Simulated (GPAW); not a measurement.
Runs of GPAW 26.7.0 on Cu3N. The structure is cubic, space group Pm-3m (No. 221). The conventional cell has a = 3.807 Å, b = 3.807 Å, c = 3.807 Å, α = 90.00°, β = 90.00°, γ = 90.00°. Cu (site symmetry 4/mmm) is surrounded by 2 N at 1.90 Å. Around N (site symmetry m-3m) lie 6 Cu at 1.90 Å. 

| task | level | potentials or basis | k mesh | cutoff (eV) | smearing | maxiter | band path | band points | response ecut | response k mesh | gap on the mesh (eV) | pressure (GPa) |
| --- | --- | --- | --- | --- | --- | --- | --- | --- | --- | --- | --- | --- |
| band structure | PBEsol | PAW data sets generated in the run's folder for this functional, pw | 7 × 7 × 7 | 800 | fermi-dirac 0.05 eV | 150 | GXMGRX,MR | 60 | - | - | - | -2.5 |
| dielectric tensor | LDA | the program's PAW data sets (release 1.2.1) made for this functional, pw | 6 × 6 × 6 | 600 | fermi-dirac 0.001 eV | 150 | - | - | 80 eV | 14 × 14 × 14 | (a) | - |
| single point | PBEsol | PAW data sets generated in the run's folder for this functional, pw | 7 × 7 × 7 | 800 | fermi-dirac 0.05 eV | 150 | - | - | - | - | 0.95 | -2.5 |
| single point | LDA | the program's PAW data sets (release 1.2.1) made for this functional, pw | 6 × 6 × 6 | 600 | fermi-dirac 0.05 eV | 120 | - | - | - | - | 0.20 | -9.8 |

Alike in all rows: no spin polarisation; cell as given.

Question: Fill in the values left out.

Answer: (a) 0.19.

Caveats: with these Cu and Au data sets, volumes or pressures lay over 1.5 % or 2 GPa off other programs in two to four cells of ten (some runs); the dielectric constant isn't converged in the k mesh (some runs); the gap is small at this level, which inflates the dielectric constant (some runs); the long-wavelength limit can be off by several per cent where d states take part (some runs); an odd mesh through Γ misses points on the zone boundary, where band edges often lie (some runs); the cutoff is short for stress and forces, so pressures can be off by a GPa or more (some runs).

Cost: 4 timed runs behind this (inputs of 4 atoms) needed 24 s to 10 min of wall time each, on one thread of Arm Neoverse V2. Among them: LDA single point, 24 s; PBEsol single point, 31 s; PBEsol band structure, 87 s. This isn't a like-for-like benchmark. The hosts were shared with other jobs, which can slow a run.
